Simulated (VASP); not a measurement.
# Density of states at the Fermi level for 9 face-centred cubic elements

PBE, density of states on a second, denser mesh, VASP 6.6.1. Cutoff, mesh and other numerical settings are chosen for each system.

| System | KSPACING_OPT | KPOINTS_OPT_MODE | States at the Fermi level (1/eV/atom) | Electronic specific heat, bare bands (mJ/mol-atom K²) |
|---|---|---|---|---|
| Al | 0.06 | 1 | 0.406 | 0.96 |
| Ni | 0.065 | default | 1.691 | 3.99 |
| Cu | 0.06 | 1 | 0.301 | 0.71 |
| Sr | 0.06 | 1 | 1.755 | 4.14 |
| Ag | 0.065 | default | 0.267 | 0.63 |
| Ir | 0.065 | default | ? | ? |
| Pt | 0.06 | 1 | 2.026 | 4.78 |
| Au | 0.06 | 1 | 0.279 | 0.66 |
| Pb | 0.06 | 1 | 0.506 | 1.19 |

What does the same calculation give for Ir?

## Answer

States at the Fermi level (1/eV/atom): 0.902; Electronic specific heat, bare bands (mJ/mol-atom K²): 2.13.

## Input for Ni

INCAR:
```
PREC = Accurate ; ENCUT = 700
EDIFF = 1E-6 ; ISMEAR = -5
SIGMA = 0.05 ; LASPH = T
LREAL = F ; ALGO = Normal
NELM = 120 ; LWAVE = F
LCHARG = F ; NBANDS = 17
KPAR = 2 ; GGA = PE
ISPIN = 2 ; MAGMOM = 1
LMAXMIX = 4 ; NEDOS = 3001
KSPACING_OPT = 0.065
```

KPOINTS:
```
Automatic mesh
0
Gamma
  10 10 10
  0 0 0
```

POSCAR:
```
Ni
1.0
    0.0000000000      1.7375729330      1.7375729330
    1.7375729330      0.0000000000      1.7375729330
    1.7375729330      1.7375729330      0.0000000000
Ni
1
Direct
    0.0000000000      0.0000000000      0.0000000000
```

Commands:
```
cat potpaw_PBE.64/Ni/POTCAR > POTCAR
mpirun -np 2 vasp_std > vasp.out
```

Timing: 9 timed runs behind this took 60 s to 5.1 min of wall time each (median 2 min), on 2 MPI ranks of various Intel Xeon processors. The hosts were shared with other jobs.
